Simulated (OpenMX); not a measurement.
Mg2Ge:

```
Ge Mg
1.0
     0.00000    3.18900    3.18900
     3.18900    0.00000    3.18900
     3.18900    3.18900    0.00000
Ge Mg
1 2
Direct
  0.00000 0.00000 0.00000
  0.75000 0.75000 0.75000
  0.25000 0.25000 0.25000
```

Base run:

- Program: OpenMX 3.8.5
- Functional: PBE
- Potentials or basis: OpenMX 2013 PBE set, Ge7.0-s3p2d2, Mg7.0-s3p2d1, grid cutoff 500 Ry
- k mesh: 5 × 5 × 5
- Occupations: fermi-dirac, width 0.05 eV
- Spin: non-collinear spin, zero start, spin-orbit coupling
- Starting moments: [[0.0, 0.0, 0.0], [0.0, 0.0, 0.0], [0.0, 0.0, 0.0]] μB

Its results: band gap on the k mesh 0.35 eV, indirect (least direct gap 1.13 eV).

Task: The run is repeated on the same cell with these changes: k mesh from 5 × 5 × 5 to 7 × 7 × 7; spin from non-collinear spin, zero start, spin-orbit coupling to no spin polarisation. What comes out?

Result: Band gap on the k mesh 0.29 eV, indirect (least direct gap 1.20 eV).

Several settings changed at once, so the effect can't be laid on one alone.

Caveats: the mesh misses the band edges, which the band path finds closer together; the basis of atomic orbitals isn't converged, which shifts pressures, moduli and gaps; total energies with and without spin-orbit coupling shouldn't be compared in this program (some runs).

Wall-clock times with 3 atoms in the input: PBE band structure, 87 s; PBE band structure with spin-orbit coupling, 2.9 min. They ran on one thread of Arm Neoverse V1. Launch command: `openmx Mg2Ge.dat -nt 1 > Mg2Ge.std`. Each time covers all that its run computed. The hosts were shared, so the times are rough.
